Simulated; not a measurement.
**ScAl: vibrational free energy, entropy and heat capacity**

These are results of DFT PBE, scalar-relativistic, plane waves, PAW, not measurements. Cutoff 420 eV, 12×12×12 k-points (Γ-centred), Fermi-Dirac smearing of 0.15 eV. No spin polarisation. Phonons by linear response, acoustic sum rule imposed.

Relaxed structure:
```cif
data_structure
_symmetry_space_group_name_H-M 'Pm-3m'
_symmetry_Int_Tables_number 221
_cell_length_a 3.3827
_cell_length_b 3.3827
_cell_length_c 3.3827
_cell_angle_alpha 90.000
_cell_angle_beta 90.000
_cell_angle_gamma 90.000
_cell_volume 38.71
loop_
_atom_site_label
_atom_site_type_symbol
_atom_site_symmetry_multiplicity
_atom_site_Wyckoff_symbol
_atom_site_fract_x
_atom_site_fract_y
_atom_site_fract_z
_atom_site_occupancy
Sc1 Sc 1 b 0.50000 0.50000 0.50000 1
Al1 Al 1 a 0.00000 0.00000 0.00000 1
```

In a metal, frequencies and elastic constants depend on the k mesh and the smearing, soft modes and shear constants most.

Force constants from linear response on a 4×4×4 q mesh, interpolated to a fine mesh.

Question: What is the zero-point energy per atom?

Answer: 38.6 meV.

Question: How large are the vibrational entropy and heat capacity at 300 K?

Answer: S = 3.43 k_B and C_V = 2.74 k_B per atom, 91 % of the Dulong–Petit value.

Question: Tabulate them against temperature.

Answer:
```csv
T (K),F_vib (meV/atom),S (k_B/atom),C_V (k_B/atom)
100,35.8,0.95,1.54
200,21.3,2.37,2.46
300,-3.9,3.43,2.74
400,-37.1,4.23,2.85
500,-76.4,4.87,2.90
600,-120.8,5.41,2.93
700,-169.4,5.86,2.95
800,-221.6,6.25,2.96
900,-277.0,6.60,2.97
1000,-335.3,6.92,2.97
```

Whether ScAl exists in this form wasn't checked.

Cost: 1 run of about 9.7 core-minutes, on AMD EPYC 7R43 (Zen 3) (shared hosts).